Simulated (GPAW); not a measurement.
The system is ZnCdSe2.

```xyz
4
Lattice="4.1505 0.0000 0.0000 0.0000 4.1505 0.0000 0.0000 0.0000 5.9620" Properties=species:S:1:pos:R:3 pbc="T T T"
Cd    0.0000    0.0000    0.0000
Se    2.0752    0.0000    1.6331
Se    0.0000    2.0752    4.3289
Zn    2.0752    2.0752    2.9810
```

The cell comes from a database or a generator and needn't be the stable form of this composition.

Base run:

| Item | Value |
| --- | --- |
| Program | GPAW 26.7.0 |
| Functional | BLYP |
| Potentials or basis | PAW data sets generated in the run's folder for this functional |
| Cutoff | 600 eV |
| Basis | pw |
| k mesh | 5 × 5 × 4 |
| Occupations | fermi-dirac, width 0.05 eV |
| Spin | no spin polarisation |

Its results: band gap on the k mesh 0.72 eV, direct; pressure 4.5 GPa; largest force 0.023 eV/Å.

Problem. The run is repeated on the same cell with these changes: functional from BLYP to PBEsol. What comes out?

Solution. Band gap on the k mesh 0.66 eV, direct; pressure -1.4 GPa; largest force 0.068 eV/Å.

PBEsol binds more tightly than BLYP, so the same cell stands under less pressure.

Wall time of the runs with 4 atoms in the input: PBEsol band structure, 3.8 min; BLYP band structure, 4.6 min. They ran on one thread of Arm Neoverse V1. The times give a sense of scale, and aren't a controlled comparison. The hosts were shared with other jobs, which can slow a run.
